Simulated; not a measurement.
**Band table of CuI**

```
Cu I
1.0
     4.43930    0.00000    0.00000
    -2.21965    3.84455    0.00000
     0.00000    0.00000    7.09000
Cu I
2 2
Direct
  0.33333 0.66667 0.00000
  0.66667 0.33333 0.50000
  0.33333 0.66667 0.38500
  0.66667 0.33333 0.88500
```

Atom numbers follow the list: Cu1, Cu2, I3, I4.

The cell is COD entry 9008867, as deposited and not checked against the literature; nothing was relaxed. The listed cell was then made from it by scaling, straining or moving an atom.

Spin–orbit coupling is left out, though it moves levels of the heavy atoms by tenths of an eV or more.

The calculation used an electronic-structure code, DFT, PBE, all-electron LAPW, scalar-relativistic.

Sampling and basis: a Γ-centred 11×11×6 k mesh, Fermi–Dirac smearing of 0.03 eV, basis error target 1 meV/atom, no spin polarisation.

Path points, in fractions of the reciprocal vectors: Γ (0.000, 0.000, 0.000), M (0.500, 0.000, 0.000), K (0.333, 0.333, 0.000), A (0.000, 0.000, 0.500), L (0.500, 0.000, 0.500), H (0.333, 0.333, 0.500). Levels in eV from the valence-band top; bands 27 to 51, counted from the lowest band of the run. The gap is 0.97 eV, direct at Γ.

```
# k(1/Å) point b27 b28 b29 b30 b31 b32 b33 b34 b35 b36 b37 b38 b39 b40 b41 b42 b43 b44 b45 b46 b47 b48 b49 b50 b51
0.000 Γ -13.62 -13.16 -5.04 -3.40 -3.40 -3.33 -3.33 -3.16 -1.58 -1.58 -1.48 -1.48 -1.44 -0.55 -0.55 -0.09 0.00 0.00 0.97 1.73 4.84 4.84 5.32 5.91 5.91
0.163 - -13.59 -13.14 -4.98 -3.56 -3.47 -3.42 -3.32 -3.16 -1.60 -1.59 -1.50 -1.48 -1.42 -0.76 -0.64 -0.33 -0.14 -0.06 1.44 2.09 4.58 5.00 5.44 5.79 6.15
0.327 - -13.50 -13.10 -4.84 -3.94 -3.82 -3.46 -3.30 -3.17 -1.63 -1.59 -1.53 -1.47 -1.39 -1.08 -0.83 -0.74 -0.29 -0.22 2.15 2.64 4.40 5.27 5.34 6.12 6.45
0.490 - -13.37 -13.05 -4.75 -4.30 -4.16 -3.49 -3.29 -3.23 -1.67 -1.58 -1.57 -1.46 -1.34 -1.30 -1.07 -1.04 -0.49 -0.42 2.61 2.74 4.54 5.16 5.56 6.48 6.93
0.654 - -13.25 -13.03 -4.92 -4.56 -4.09 -3.51 -3.33 -3.29 -1.66 -1.59 -1.55 -1.46 -1.43 -1.33 -1.29 -1.19 -0.67 -0.58 2.64 2.79 4.33 5.52 5.59 6.88 7.13
0.817 M -13.19 -13.03 -5.03 -4.67 -3.96 -3.52 -3.42 -3.29 -1.62 -1.60 -1.53 -1.48 -1.45 -1.45 -1.27 -1.25 -0.74 -0.64 2.61 2.81 4.22 5.57 5.77 6.74 7.37
0.912 - -13.18 -13.03 -5.00 -4.66 -3.95 -3.58 -3.44 -3.32 -1.62 -1.60 -1.54 -1.51 -1.44 -1.44 -1.28 -1.23 -0.77 -0.67 2.75 2.93 4.19 5.53 5.75 6.87 7.32
1.006 - -13.16 -13.03 -4.94 -4.63 -3.92 -3.72 -3.49 -3.40 -1.62 -1.61 -1.56 -1.55 -1.43 -1.41 -1.29 -1.20 -0.86 -0.73 3.14 3.23 4.09 5.53 5.73 7.14 7.15
1.100 - -13.14 -13.04 -4.83 -4.59 -3.99 -3.79 -3.61 -3.47 -1.63 -1.62 -1.60 -1.57 -1.42 -1.37 -1.29 -1.15 -0.97 -0.81 3.57 3.63 3.95 5.73 5.75 6.92 7.34
1.195 - -13.10 -13.05 -4.69 -4.57 -4.17 -3.73 -3.72 -3.54 -1.66 -1.62 -1.61 -1.58 -1.41 -1.32 -1.30 -1.09 -1.04 -0.92 3.75 3.93 3.99 5.99 6.08 6.65 7.19
1.289 K -13.07 -13.07 -4.59 -4.59 -4.27 -3.76 -3.64 -3.64 -1.67 -1.62 -1.62 -1.59 -1.41 -1.30 -1.30 -1.07 -1.02 -1.02 3.72 4.05 4.05 6.37 6.37 6.37 7.06
1.478 - -13.16 -13.03 -4.68 -4.62 -3.99 -3.90 -3.61 -3.43 -1.66 -1.61 -1.56 -1.56 -1.42 -1.37 -1.25 -1.20 -0.91 -0.82 3.67 3.89 3.97 5.49 5.92 6.56 6.73
1.666 - -13.30 -13.03 -4.67 -4.43 -4.12 -3.66 -3.44 -3.27 -1.66 -1.61 -1.55 -1.46 -1.34 -1.31 -1.29 -1.12 -0.64 -0.57 3.12 3.53 4.44 4.63 5.68 5.99 7.05
1.855 - -13.46 -13.08 -4.78 -4.01 -3.96 -3.47 -3.35 -3.18 -1.64 -1.60 -1.54 -1.47 -1.37 -1.13 -0.96 -0.84 -0.33 -0.33 2.42 2.96 4.29 5.04 5.63 5.67 6.87
2.044 - -13.58 -13.13 -4.96 -3.59 -3.54 -3.40 -3.32 -3.16 -1.60 -1.59 -1.51 -1.48 -1.42 -0.80 -0.67 -0.39 -0.16 -0.09 1.56 2.19 4.52 5.03 5.48 5.74 6.24
2.233 Γ -13.62 -13.16 -5.04 -3.40 -3.40 -3.33 -3.33 -3.16 -1.58 -1.58 -1.48 -1.48 -1.44 -0.55 -0.55 -0.09 0.00 0.00 0.97 1.73 4.84 4.84 5.32 5.91 5.91
2.321 - -13.61 -13.17 -5.00 -3.40 -3.40 -3.33 -3.33 -3.22 -1.58 -1.58 -1.48 -1.48 -1.42 -0.54 -0.54 -0.21 -0.02 -0.02 1.14 1.75 4.85 4.85 5.22 5.86 5.86
2.410 - -13.58 -13.20 -4.88 -3.40 -3.40 -3.38 -3.34 -3.34 -1.57 -1.57 -1.49 -1.49 -1.36 -0.51 -0.51 -0.44 -0.06 -0.06 1.49 1.80 4.89 4.89 5.01 5.72 5.72
2.498 - -13.53 -13.26 -4.70 -3.61 -3.39 -3.39 -3.35 -3.35 -1.56 -1.56 -1.50 -1.50 -1.27 -0.66 -0.45 -0.45 -0.13 -0.13 1.83 1.89 4.86 4.95 4.95 5.55 5.55
2.587 - -13.47 -13.33 -4.46 -3.89 -3.38 -3.38 -3.36 -3.36 -1.54 -1.54 -1.51 -1.51 -1.16 -0.85 -0.38 -0.38 -0.21 -0.21 1.99 2.03 4.94 5.06 5.06 5.36 5.36
2.676 A -13.40 -13.40 -4.18 -4.18 -3.37 -3.37 -3.37 -3.37 -1.52 -1.52 -1.52 -1.52 -1.02 -1.02 -0.30 -0.30 -0.30 -0.30 2.07 2.07 5.19 5.19 5.19 5.19 5.28
2.839 - -13.38 -13.38 -4.23 -4.23 -3.42 -3.42 -3.37 -3.37 -1.53 -1.53 -1.52 -1.52 -1.02 -1.02 -0.49 -0.49 -0.37 -0.37 2.41 2.41 4.65 4.65 5.40 5.40 5.62
3.002 - -13.30 -13.30 -4.43 -4.43 -3.48 -3.48 -3.38 -3.38 -1.54 -1.54 -1.53 -1.53 -1.07 -1.07 -0.78 -0.78 -0.55 -0.55 2.89 2.89 4.32 4.32 5.72 5.72 5.94
3.166 - -13.21 -13.21 -4.74 -4.74 -3.45 -3.45 -3.39 -3.39 -1.54 -1.54 -1.52 -1.52 -1.24 -1.24 -0.88 -0.88 -0.75 -0.75 2.85 2.85 4.28 4.28 6.22 6.22 6.56
3.329 - -13.14 -13.14 -5.02 -5.02 -3.40 -3.40 -3.38 -3.38 -1.54 -1.54 -1.51 -1.51 -1.40 -1.40 -0.91 -0.91 -0.89 -0.89 2.66 2.66 4.10 4.10 6.94 6.94 7.02
3.493 L -13.11 -13.11 -5.13 -5.13 -3.41 -3.41 -3.36 -3.36 -1.51 -1.51 -1.50 -1.50 -1.48 -1.48 -0.96 -0.96 -0.89 -0.89 2.59 2.59 4.01 4.01 7.03 7.03 7.29
3.587 - -13.10 -13.10 -5.11 -5.11 -3.51 -3.51 -3.30 -3.30 -1.53 -1.53 -1.50 -1.50 -1.47 -1.47 -1.01 -1.01 -0.87 -0.87 2.69 2.69 4.07 4.07 6.67 6.67 7.51
3.681 - -13.10 -13.10 -5.07 -5.07 -3.66 -3.66 -3.25 -3.25 -1.56 -1.56 -1.49 -1.49 -1.44 -1.44 -1.10 -1.10 -0.85 -0.85 2.92 2.92 4.26 4.26 6.20 6.20 7.54
3.776 - -13.08 -13.08 -5.01 -5.01 -3.84 -3.84 -3.22 -3.22 -1.59 -1.59 -1.49 -1.49 -1.41 -1.41 -1.19 -1.19 -0.84 -0.84 3.14 3.14 4.62 4.62 5.82 5.82 7.37
3.870 - -13.07 -13.07 -4.97 -4.97 -3.97 -3.97 -3.20 -3.20 -1.62 -1.62 -1.48 -1.48 -1.38 -1.38 -1.25 -1.25 -0.84 -0.84 3.26 3.26 5.04 5.04 5.55 5.55 7.32
3.965 H -13.07 -13.07 -4.95 -4.95 -4.02 -4.02 -3.19 -3.19 -1.63 -1.63 -1.48 -1.48 -1.36 -1.36 -1.28 -1.28 -0.84 -0.84 3.28 3.28 5.27 5.27 5.41 5.41 7.60
4.153 - -13.09 -13.09 -4.95 -4.95 -3.87 -3.87 -3.22 -3.22 -1.59 -1.59 -1.49 -1.49 -1.40 -1.40 -1.19 -1.19 -0.84 -0.84 3.26 3.26 4.88 4.88 5.63 5.63 6.73
4.342 - -13.17 -13.17 -4.81 -4.81 -3.64 -3.64 -3.31 -3.31 -1.55 -1.55 -1.51 -1.51 -1.30 -1.30 -1.01 -1.01 -0.82 -0.82 3.28 3.28 4.46 4.46 5.54 5.54 6.59
4.531 - -13.28 -13.28 -4.50 -4.50 -3.51 -3.51 -3.38 -3.38 -1.54 -1.54 -1.53 -1.53 -1.10 -1.10 -0.83 -0.83 -0.66 -0.66 3.15 3.15 4.21 4.21 5.49 5.49 6.31
4.719 - -13.37 -13.37 -4.25 -4.25 -3.43 -3.43 -3.37 -3.37 -1.53 -1.53 -1.52 -1.52 -1.02 -1.02 -0.54 -0.54 -0.40 -0.40 2.51 2.51 4.56 4.56 5.45 5.45 5.66
4.908 A -13.40 -13.40 -4.18 -4.18 -3.37 -3.37 -3.37 -3.37 -1.52 -1.52 -1.52 -1.52 -1.02 -1.02 -0.30 -0.30 -0.30 -0.30 2.07 2.07 5.19 5.19 5.19 5.19 5.28
```

Run time: the run behind this (4 atoms in its input) needed 4.3 min of wall time on one thread of Arm Neoverse V1, with a peak memory of 0.74 GiB. Launch command: `dft run input.yaml --threads 1 --pin off --max-ram 4096MiB --backend cpu --events-out ev --progress --plain --runs-dir out`. The host was shared with other jobs. The program was a development build.
